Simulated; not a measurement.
Write the native input for the program that does the following.

```
Task                : relaxation of cell and atoms
Functional          : RPBE
Dispersion          : D4
Potentials or basis : built-in PAW
Cutoff              : 420 eV (not typed: the program's choice for these potentials)
k mesh              : 9 × 9 × 9
Occupations         : fermi-dirac, width 0.05 eV
Spin                : collinear spin, ferromagnetic start
Starting moments    : [0.0, 3.0, 0.0, 0.0] μB
```

The system is CrAuS2.

```xyz
4
Lattice="1.7706 1.0223 7.1080 -1.7706 1.0223 7.1080 0.0000 -2.0445 7.1080" Properties=species:S:1:pos:R:3 pbc="T T T"
Au    0.0000    0.0000    0.0000
Cr    0.0000    0.0000   10.6620
S     0.0000    0.0000    2.2962
S     0.0000    0.0000   19.0279
```

The cell comes from a database or a generator and needn't be the stable form of this composition.

One way to write it, as run:

input.yaml

```yaml
crystal:
  lattice:
    - [1.77062086, 1.0222684302, 7.1080330971]
    - [-1.77062086, 1.0222684302, 7.1080330971]
    - [0.0, -2.0445368603, 7.1080330971]
  atoms:
    - { symbol: Au, position: [0.0, 0.0, 0.0] }
    - { symbol: Cr, position: [0.5, 0.5, 0.5], spin: 3.0 }
    - { symbol: S, position: [0.10768154, 0.10768154, 0.10768154] }
    - { symbol: S, position: [0.89231846, 0.89231846, 0.89231846] }
hamiltonian:
  xc: rpbe
  pseudopotentials: { kind: paw }
  dispersion: d4
magnetization:
  spin_polarized: true
kpoints:
  mp_grid: { grid: [9, 9, 9] }
scf:
  occupations: { method: fermi_dirac, width: 0.05 }
output:
  forces: true
  stress: true
relax:
  f_tol: 0.01
  max_steps: 40
  cell: { stress_tol: 0.05 }
```

Potentials or basis: built-in PAW.

The run is started by

```bash
$ dft run input.yaml --threads 2 --pin off --max-ram 5632MiB --backend cpu --events-out ev --progress --plain --runs-dir out
```

Results of the run:

```yaml
Relaxed_volume: 18.05 Å³/atom
Relaxed_cell: a = 7.411 Å, b = 7.411 Å, c = 7.411 Å, α = 26.65°, β = 26.65°, γ = 26.65°
Space_group_after_relaxing_to_0.05_Å: R-3m (No. 166)
Energy_gained_by_relaxing: 21.0 meV/atom
Ionic_steps: 7
Pressure_after_relaxing: 0.0 GPa
Net_moment: 3.00 μB per cell
Absolute_moment: 3.19 μB per cell
Site_moments: Au +0.01; Cr +2.57; S -0.02 μB
```

Caveat: the plane-wave basis is chosen anew once the cell has moved, so the energies of steps on either side of that aren't comparable; a cell with one magnetic atom can't hold antiferromagnetic order, which such compounds often take; the PAW data sets come from PBE, with cores solved anew for the run's functional, which leaves a small shift of forces and pressure.

It took 58 s on 2 threads of Intel(R) Xeon(R) Platinum 8488C (Sapphire Rapids), with other jobs on the host, peak memory 0.64 GiB.
